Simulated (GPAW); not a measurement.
Wanted: an ASE script for a GPAW 26.7.0 run.

```yaml
Task: single point
Functional: PBE
Potentials_or_basis: GPAW PAW data sets (gpaw-data 1.2.1)
Cutoff: 600 eV
Basis: pw
k_mesh: 6 × 6 × 2
Occupations: fermi-dirac, width 0.05 eV
Spin: no spin polarisation
Maxiter: 60
```

TiAs:

```
As Ti
1.0
     3.65000    0.00000    0.00000
    -1.82500    3.16099    0.00000
     0.00000    0.00000   12.30000
As Ti
4 4
Direct
  0.66667 0.33333 0.25000
  0.33333 0.66667 0.75000
  0.00000 0.00000 0.50000
  0.00000 0.00000 0.00000
  0.66667 0.33333 0.87500
  0.33333 0.66667 0.37500
  0.33333 0.66667 0.12500
  0.66667 0.33333 0.62500
```

One way to write it, as run:

run.py

```python
from ase.dft.bandgap import bandgap
from ase.io import write
from ase.spacegroup import crystal
from ase.units import GPa
from gpaw import GPAW, PW

# As 2d
# As 2a
# Ti 4f
atoms = crystal(['As', 'As', 'Ti'],
                basis=[[0.6666666667, 0.3333333333, 0.25],
                       [0.0, 0.0, 0.5],
                       [0.6666666667, 0.3333333333, 0.875]],
                spacegroup=194, setting=1,  # P6_3/mmc
                cellpar=[3.65, 3.65, 12.3, 90.0, 90.0, 120.0],
                primitive_cell=True)

calc = GPAW(mode=PW(600),
            xc='PBE',
            kpts={'size': (6, 6, 2), 'gamma': True},
            occupations={'name': 'fermi-dirac', 'width': 0.05},
            nbands=61,
            convergence={'density': 1e-05, 'energy': 1e-05},
            maxiter=60,
            txt='gpaw.txt')
atoms.calc = calc
energy = atoms.get_potential_energy()
forces = atoms.get_forces()
stress = atoms.get_stress()
calc.write('gs.gpw')
write('result.traj', atoms)
print(f'Energy: {energy:.6f} eV')
print('Forces (eV/A):')
print(forces.round(4))
print('Stress (GPa):', (stress / GPa).round(3))
print('Fermi level:', round(calc.get_fermi_level(), 4), 'eV')
print(f'Gap: {bandgap(calc)[0]:.4f} eV, direct: {bandgap(calc, direct=True)[0]:.4f} eV')
```

Potentials or basis: GPAW PAW data sets (gpaw-data 1.2.1), pw.

The run is started by

```sh
$ OMP_NUM_THREADS=1 python run.py
```

It gave:

The pressure is -1.4 GPa. The largest force is 0.888 eV/Å and the band gap on the k mesh is none (metal or under the smearing width).

Run time: 78 s on 1 thread of AMD EPYC 7B13 (Zen 3), with other jobs on the host, peak memory 0.28 GiB.
